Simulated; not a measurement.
Crystal: CuO (Tenorite).

```
Cu O
1.0
     2.34185   -1.71130    0.00000
     2.34185    1.71130    0.00000
    -0.85003    0.00000    5.05787
Cu O
2 2
Cartesian
  0.7459 -0.8557 2.5289
  1.1709 0.8557 0.0000
  1.7043 0.2793 3.7934
  2.1293 -0.2793 1.2645
```

Program: an electronic-structure code. Alike in all runs: task single point; potentials or basis built-in PAW; no spin polarisation; cell as given; k mesh 10 × 10 × 5; cutoff (eV) 420.

Question: Order these runs on this cell by their pressure, lowest first.
A. level PBE; smearing gaussian 0.1 eV
B. level RPBE; smearing gaussian 0.1 eV
C. level RPBE+D3(BJ); smearing gaussian 0.05 eV

Answer: C (-11.9 GPa), A (5.7 GPa), B (11.3 GPa).

Caveats: the run has no spin polarisation; the PAW data sets come from PBE, with cores solved anew for the run's functional, which leaves a small shift of forces and pressure (some runs); pairwise dispersion overbinds metals, which lowers pressure and volume (some runs).

Timing: 3 timed runs behind this (inputs of 4 atoms) took 7.9 to 10 s of wall time each, on 2 threads of Intel Xeon at 2.5 GHz (Skylake/Cascade Lake). The hosts were shared, so the times are rough. The program was a development build.
